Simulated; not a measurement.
# CsBr with a Cs vacancy — gradients around a point defect

Defect: a Cs vacancy, cell charge -1, 31 atoms; a supercell of CsBr (CsCl type, Pm-3m) built from a computed structure from the Materials Project (it need not be an observed phase), with the ions relaxed around the defect (PBE).

```cif
data_Cs15Br16
_symmetry_space_group_name_H-M 'Fm-3m'
_symmetry_Int_Tables_number 225
_cell_length_a 17.3025
_cell_length_b 17.3025
_cell_length_c 17.3025
_cell_angle_alpha 90.000
_cell_angle_beta 90.000
_cell_angle_gamma 90.000
loop_
_atom_site_label
_atom_site_type_symbol
_atom_site_symmetry_multiplicity
_atom_site_Wyckoff_symbol
_atom_site_fract_x
_atom_site_fract_y
_atom_site_fract_z
Cs1 Cs 24 d 0.0000 0.2500 0.2500
Cs4 Cs 8 c 0.2500 0.2500 0.2500
Cs7 Cs 24 e 0.2377 0.5000 0.5000
Cs11 Cs 4 b 0.5000 0.5000 0.5000
Br16 Br 32 f 0.1289 0.1289 0.1289
Br20 Br 32 f 0.3758 0.3758 0.3758
```

One atom of each set is listed; the run and its k-mesh use a cell of 31 atoms with edges of 12.23, 12.23, 12.23 Å.

The vacancy sits at fractional position (0.0000, 0.0000, 0.0000).

Method: Kohn–Sham DFT, PBE, plane waves and PAW, scalar-relativistic, 420 eV cutoff, Γ-centred 2×2×2 k-points, Fermi–Dirac smearing 0.01 eV, cell charge -1.

Conventions: |V_zz| ≥ |V_yy| ≥ |V_xx|, η = (V_xx − V_yy)/V_zz, C_Q = eQV_zz/h.

Moments used: Q(79Br) = 308.7 mb; Q(133Cs) = -3.430 mb.

Problem. List the sites by distance from the defect with their parameters.

Solution. The run is not spin-polarised.

```csv
site,atoms alike,distance (Å),V_zz (10²¹ V/m²),η,C_Q (MHz)
Br16,8,3.86,-2.26,0.00,-16.9
Cs7,6,4.11,-1.54,0.00,0.128
Cs1,6,6.12,-0.66,0.40,0.055
Br20,8,7.18,-0.86,0.00,-6.39
Cs4,2,7.49,0.00,–,0
Cs11,1,8.65,0.00,–,0
```

In the pure host every site is cubic and has no gradient, so all of these come from the defect and its images.

The defect repeats with the cell of 31 atoms, so it feels its images. Cs1, Br20, Cs4 and Cs11 lie about as near to a second image as to the first, so V_zz and η there (zeros too) aren't those beside a lone defect. A uniform background compensates the cell's charge. Without spin–orbit coupling (the program notes it for Cs) the gradients can shift by some per cent, and by up to a factor of two, as the program warns.

Run time: the run behind this (31 atoms in its input) needed 2.7 min (wall time) on one thread of Arm Neoverse V2, with a peak memory of 1.9 GiB. Command: `dft run input.yaml --threads 1 --pin off --max-ram 3072MiB --backend cpu --events-out ev --progress --plain --runs-dir out`. The machine was shared, so the time is rough. The program was a development build.
